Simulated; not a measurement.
# GeSe2: convergence and cost, part 2 of 2

The task, for GeSe2: sweep the length of the Broyden history, then test the mixing preconditioner.

DFT PBE, scalar-relativistic, plane waves, PAW.

### 7 Summary: the length of the Broyden history

Each run starts from the atoms' densities, without the program's better default start. The mixer is switched to Broyden's for this series.

| length of the Broyden history | converged | SCF cycles | energy above the lowest (meV/atom) | CPU time |
| --- | --- | --- | --- | --- |
| 2 | yes | 10 | 0.00 | 21 s |
| 3 | yes | 10 | 0.00 | 21 s |
| 8 | yes | 9 | 0.00 | 20 s |
| 16 | yes | 9 | 0.00 | 20 s |

The times were taken beside other jobs on the same host; read them as orders of magnitude.

Residual dr2 (eV) at cycles 1, 3, 5 and 9:

| length of the Broyden history | 1 | 3 | 5 | 9 |
| --- | --- | --- | --- | --- |
| 2 | 1.8e+00 | 5.0e-02 | 5.4e-04 | 3.3e-07 |
| 3 | 1.8e+00 | 5.0e-02 | 5.7e-04 | 4.9e-07 |
| 8 | 1.8e+00 | 5.0e-02 | 5.7e-04 | 4.5e-08 |
| 16 | 1.8e+00 | 5.0e-02 | 5.7e-04 | 4.5e-08 |

### 8 Mixing preconditioner: none

Input file input.yaml:

```yaml
crystal:
  lattice:
    - [-2.9683150457, 2.9683150457, 4.7856540259]
    - [2.9683150457, -2.9683150457, 4.7856540259]
    - [2.9683150457, 2.9683150457, -4.7856540259]
  atoms:
    - { symbol: Ge, position: [0.75, 0.25, 0.5] }
    - { symbol: Ge, position: [0.0, 0.0, 0.0] }
    - { symbol: Se, position: [0.63704322, 0.625, 0.51204322] }
    - { symbol: Se, position: [0.375, 0.88704322, 0.01204322] }
    - { symbol: Se, position: [0.875, 0.36295678, 0.98795678] }
    - { symbol: Se, position: [0.11295678, 0.125, 0.48795678] }
basis:
  ecutwfc: 420
kpoints:
  mp_grid: { grid: [6, 6, 6] }
hamiltonian:
  xc: pbe
scf:
  occupations: { method: gaussian, width: 0.02 }
  mixing: { preconditioner: none }
  max_iter: 120
  lower_state_search: "off"
  initial_density: { chi_scale: 0, normalization: atom }
output:
  forces: true
  stress: true
  eigenvalues: true
```

On the command line:

```sh
> dft run input.yaml --threads 1 --pin off --max-ram 2560MiB --backend cpu --events-out ev --progress --plain --runs-dir out
```

Log, cut to the lines that bear on the results:

```text
Warning: RAYON_NUM_THREADS=1 ignored (pool sized by the plan → 1); use --threads N
[...]
Pseudopotentials: kind: paw
Pseudopotential: Ge, paw, valence charge 14, recommended cutoff 420 eV (normal), Ge.paw
Pseudopotential: Se, paw, valence charge 16, recommended cutoff 420 eV (normal), Se.paw
Functional definition: PBE
[...]
Crystal: 6 atoms, lattice volume = 168.664 Å³
Basis set: ecut = 420 eV, 3283 PW (Γ), exchange–correlation on 90×90×90 points (8 copies of the dense FFT grid, shifted against one another)
Bands: 56, of which v1, the nominal top of the filled ones, is band 46 counted from 1 (45 counted from 0)
Symmetry: 8 space group operations
Space group: I-42d (ITA 122), of the structure as read, at distance tolerance 5.5e-5 Å
k-points: 30 of 216 (time reversal used)
[...]
SCF iter   1: F=—  HF=-30468.165850 eV  |F-HF|=—  |Δ(HF+E_count)|=         —  Δρ=3.13e-2  dr2=1.75e0  ethr=3.10e-3  ⟨swp⟩=6.3  Hψ=6196  notcnv=0
[...]
SCF iter   8: F=-30467.787787 eV  HF=-30467.787787 eV  |F-HF|=4.90e-9  |Δ(HF+E_count)|=   2.10e-8  Δρ=2.73e-6  dr2=9.47e-9  ethr=1.09e-10  ⟨swp⟩=9.1  Hψ=6262  notcnv=0
[...]
SCF converged after 8 iterations
Free energy (F): -30467.787787 eV
[...]
E sigma→0 (E₀):  -30467.787787 eV
Fermi energy:    6.363627 eV
[...]
--- Forces (eV/Å), atoms counted from 1 ---
  atom   1  Ge     0.00000000     0.00000000    -0.00000000
  atom   2  Ge    -0.00000000     0.00000000    -0.00000000
  atom   3  Se     0.00000000    -0.29335130    -0.00000000
  atom   4  Se    -0.29335130    -0.00000000     0.00000000
  atom   5  Se     0.29335130     0.00000000    -0.00000000
  atom   6  Se     0.00000000     0.29335130     0.00000000
[...]
--- Stress (GPa, compression-positive) ---
        2.240575      -0.000000      -0.000000
       -0.000000       2.240575       0.000000
       -0.000000       0.000000       1.714191
  P = ⅓ Tr σ = 2.0651 GPa (20.651 kbar)
--- Band table (eV; the first three rows and the last of 30) ---
[...]
```

Run time: 19 s. Hardware: 1 thread of Arm Neoverse V2, shared host; peak memory 0.48 GiB.

This run gives -5077.9646 eV/atom at zero smearing, pressure 2.07 GPa, largest force 0.293 eV/Å and a gap of 1.66 eV on the mesh.

### 9 Mixing preconditioner set to kerker

Changes to input.yaml since step 8:

```diff
@@ -20,3 +20,3 @@
   occupations: { method: gaussian, width: 0.02 }
-  mixing: { preconditioner: none }
+  mixing: { preconditioner: kerker }
   max_iter: 120
```

On the command line:

```sh
> dft run input.yaml --threads 1 --pin off --max-ram 2560MiB --backend cpu --events-out ev --progress --plain --runs-dir out
```

Log, cut to the lines that bear on the results:

```text
Warning: RAYON_NUM_THREADS=1 ignored (pool sized by the plan → 1); use --threads N
[...]
Pseudopotentials: kind: paw
Pseudopotential: Ge, paw, valence charge 14, recommended cutoff 420 eV (normal), Ge.paw
Pseudopotential: Se, paw, valence charge 16, recommended cutoff 420 eV (normal), Se.paw
Functional definition: PBE
[...]
Crystal: 6 atoms, lattice volume = 168.664 Å³
Basis set: ecut = 420 eV, 3283 PW (Γ), exchange–correlation on 90×90×90 points (8 copies of the dense FFT grid, shifted against one another)
Bands: 56, of which v1, the nominal top of the filled ones, is band 46 counted from 1 (45 counted from 0)
Symmetry: 8 space group operations
Space group: I-42d (ITA 122), of the structure as read, at distance tolerance 5.5e-5 Å
k-points: 30 of 216 (time reversal used)
[...]
SCF iter   1: F=—  HF=-30468.165850 eV  |F-HF|=—  |Δ(HF+E_count)|=         —  Δρ=3.13e-2  dr2=1.75e0  ethr=3.10e-3  ⟨swp⟩=6.3  Hψ=6196  notcnv=0
[...]
SCF iter  10: F=-30467.787787 eV  HF=-30467.787787 eV  |F-HF|=2.32e-8  |Δ(HF+E_count)|=   3.17e-7  Δρ=2.93e-6  dr2=3.12e-8  ethr=1.09e-10  ⟨swp⟩=7.9  Hψ=6028  notcnv=0
[...]
SCF converged after 10 iterations
Free energy (F): -30467.787787 eV
[...]
E sigma→0 (E₀):  -30467.787787 eV
Fermi energy:    6.363709 eV
[...]
--- Forces (eV/Å), atoms counted from 1 ---
  atom   1  Ge     0.00000000     0.00000000    -0.00000000
  atom   2  Ge    -0.00000000     0.00000000    -0.00000000
  atom   3  Se     0.00000000    -0.29337152    -0.00000000
  atom   4  Se    -0.29337152    -0.00000000     0.00000000
  atom   5  Se     0.29337152     0.00000000    -0.00000000
  atom   6  Se     0.00000000     0.29337152     0.00000000
[...]
--- Stress (GPa, compression-positive) ---
        2.240547       0.000000      -0.000000
       -0.000000       2.240547       0.000000
       -0.000000       0.000000       1.714229
  P = ⅓ Tr σ = 2.0651 GPa (20.651 kbar)
--- Band table (eV; the first three rows and the last of 30) ---
[...]
```

Wall time 22 s (1 thread of Arm Neoverse V2, shared host); peak memory 0.48 GiB.

This run gives -5077.9646 eV/atom at zero smearing, pressure 2.07 GPa, largest force 0.293 eV/Å and a gap of 1.66 eV on the mesh.

### 10 Mixing preconditioner: ldos

Changes to input.yaml since step 9:

```diff
@@ -20,3 +20,3 @@
   occupations: { method: gaussian, width: 0.02 }
-  mixing: { preconditioner: kerker }
+  mixing: { preconditioner: ldos }
   max_iter: 120
```

On the command line:

```sh
> dft run input.yaml --threads 1 --pin off --max-ram 2560MiB --backend cpu --events-out ev --progress --plain --runs-dir out
```

Log, cut to the lines that bear on the results:

```text
Warning: RAYON_NUM_THREADS=1 ignored (pool sized by the plan → 1); use --threads N
[...]
Pseudopotentials: kind: paw
Pseudopotential: Ge, paw, valence charge 14, recommended cutoff 420 eV (normal), Ge.paw
Pseudopotential: Se, paw, valence charge 16, recommended cutoff 420 eV (normal), Se.paw
Functional definition: PBE
[...]
Crystal: 6 atoms, lattice volume = 168.664 Å³
Basis set: ecut = 420 eV, 3283 PW (Γ), exchange–correlation on 90×90×90 points (8 copies of the dense FFT grid, shifted against one another)
Bands: 56, of which v1, the nominal top of the filled ones, is band 46 counted from 1 (45 counted from 0)
Symmetry: 8 space group operations
Space group: I-42d (ITA 122), of the structure as read, at distance tolerance 5.5e-5 Å
k-points: 30 of 216 (time reversal used)
[...]
SCF iter   1: F=—  HF=-30468.165850 eV  |F-HF|=—  |Δ(HF+E_count)|=         —  Δρ=3.13e-2  dr2=1.75e0  ethr=3.10e-3  ⟨swp⟩=6.3  Hψ=6196  notcnv=0
[...]
SCF iter   7: F=-30467.787787 eV  HF=-30467.787787 eV  |F-HF|=4.36e-8  |Δ(HF+E_count)|=   2.73e-6  Δρ=7.01e-6  dr2=3.69e-8  ethr=1.09e-10  ⟨swp⟩=7.1  Hψ=7390  notcnv=0
[...]
SCF converged after 7 iterations
Free energy (F): -30467.787787 eV
[...]
E sigma→0 (E₀):  -30467.787787 eV
Fermi energy:    6.363626 eV
[...]
--- Forces (eV/Å), atoms counted from 1 ---
  atom   1  Ge    -0.00000000     0.00000000    -0.00000000
  atom   2  Ge    -0.00000000     0.00000000    -0.00000000
  atom   3  Se     0.00000000    -0.29336748    -0.00000000
  atom   4  Se    -0.29336748     0.00000000     0.00000000
  atom   5  Se     0.29336748     0.00000000    -0.00000000
  atom   6  Se     0.00000000     0.29336748     0.00000000
[...]
--- Stress (GPa, compression-positive) ---
        2.240717      -0.000000      -0.000000
        0.000000       2.240717       0.000000
       -0.000000       0.000000       1.714295
  P = ⅓ Tr σ = 2.0652 GPa (20.652 kbar)
--- Band table (eV; the first three rows and the last of 30) ---
[...]
```

Wall time 19 s (1 thread of Arm Neoverse V2, shared host); peak memory 0.49 GiB.

This run gives -5077.9646 eV/atom at zero smearing, pressure 2.07 GPa, largest force 0.293 eV/Å and a gap of 1.66 eV on the mesh.

### 11 Mixing preconditioner set to local-kerker

Changes to input.yaml since step 10:

```diff
@@ -20,3 +20,3 @@
   occupations: { method: gaussian, width: 0.02 }
-  mixing: { preconditioner: ldos }
+  mixing: { preconditioner: local_kerker }
   max_iter: 120
```

On the command line:

```sh
> dft run input.yaml --threads 1 --pin off --max-ram 2560MiB --backend cpu --events-out ev --progress --plain --runs-dir out
```

Log, cut to the lines that bear on the results:

```text
Warning: RAYON_NUM_THREADS=1 ignored (pool sized by the plan → 1); use --threads N
[...]
Pseudopotentials: kind: paw
Pseudopotential: Ge, paw, valence charge 14, recommended cutoff 420 eV (normal), Ge.paw
Pseudopotential: Se, paw, valence charge 16, recommended cutoff 420 eV (normal), Se.paw
Functional definition: PBE
[...]
Crystal: 6 atoms, lattice volume = 168.664 Å³
Basis set: ecut = 420 eV, 3283 PW (Γ), exchange–correlation on 90×90×90 points (8 copies of the dense FFT grid, shifted against one another)
Bands: 56, of which v1, the nominal top of the filled ones, is band 46 counted from 1 (45 counted from 0)
Symmetry: 8 space group operations
Space group: I-42d (ITA 122), of the structure as read, at distance tolerance 5.5e-5 Å
k-points: 30 of 216 (time reversal used)
[...]
SCF iter   1: F=—  HF=-30468.165850 eV  |F-HF|=—  |Δ(HF+E_count)|=         —  Δρ=3.13e-2  dr2=1.75e0  ethr=3.10e-3  ⟨swp⟩=6.3  Hψ=6196  notcnv=0
[...]
SCF iter   8: F=-30467.787787 eV  HF=-30467.787787 eV  |F-HF|=1.47e-8  |Δ(HF+E_count)|=   1.04e-6  Δρ=3.14e-6  dr2=1.93e-8  ethr=1.09e-10  ⟨swp⟩=6.4  Hψ=7350  notcnv=0
[...]
SCF converged after 8 iterations
Free energy (F): -30467.787787 eV
[...]
E sigma→0 (E₀):  -30467.787787 eV
Fermi energy:    6.363592 eV
[...]
--- Forces (eV/Å), atoms counted from 1 ---
  atom   1  Ge     0.00000000     0.00000000    -0.00000000
  atom   2  Ge    -0.00000000     0.00000000    -0.00000000
  atom   3  Se     0.00000000    -0.29334262    -0.00000000
  atom   4  Se    -0.29334262     0.00000000     0.00000000
  atom   5  Se     0.29334262     0.00000000    -0.00000000
  atom   6  Se     0.00000000     0.29334262     0.00000000
[...]
--- Stress (GPa, compression-positive) ---
        2.240568      -0.000000      -0.000000
       -0.000000       2.240568       0.000000
       -0.000000       0.000000       1.714164
  P = ⅓ Tr σ = 2.0651 GPa (20.651 kbar)
--- Band table (eV; the first three rows and the last of 30) ---
[...]
```

Run time: 20 s. Hardware: 1 thread of Arm Neoverse V2, shared host; peak memory 0.48 GiB.

Read-out: -5077.9646 eV/atom at zero smearing, pressure 2.07 GPa, largest force 0.293 eV/Å and a gap of 1.66 eV on the mesh.

### 12 The sweep of the mixing preconditioner side by side

Each run starts from the atoms' densities, without the program's better default start.

| mixing preconditioner | converged | SCF cycles | energy above the lowest (meV/atom) | CPU time |
| --- | --- | --- | --- | --- |
| none | yes | 8 | 0.00 | 19 s |
| kerker | yes | 10 | 0.00 | 22 s |
| ldos | yes | 7 | 0.00 | 19 s |
| local-kerker | yes | 8 | 0.00 | 20 s |

The times were taken beside other jobs on the same host; read them as orders of magnitude.

Residual dr2 (eV) at cycles 1, 3, 5 and 9:

| mixing preconditioner | 1 | 3 | 5 | 9 |
| --- | --- | --- | --- | --- |
| none | 1.8e+00 | 7.3e-02 | 4.9e-05 | done |
| kerker | 1.8e+00 | 4.5e-02 | 9.4e-04 | 2.9e-07 |
| ldos | 1.8e+00 | 6.2e-02 | 3.6e-05 | done |
| local-kerker | 1.8e+00 | 2.4e-02 | 8.3e-05 | done |

### 13 Results

What follows sums up all 2 parts.

```
                                    quantity            value
fewest cycles, length of the Broyden history  9 with 8 and 16
        fewest cycles, mixing preconditioner      7 with ldos
```

Cycles by length of the Broyden history: 9 for 8 and 16, up to 10 for 2 and 3. A difference of one cycle can be an accident of the threshold. The converged energies agree, as they must where the state is the same. Cycles by mixing preconditioner: 7 for ldos, up to 10 for kerker.
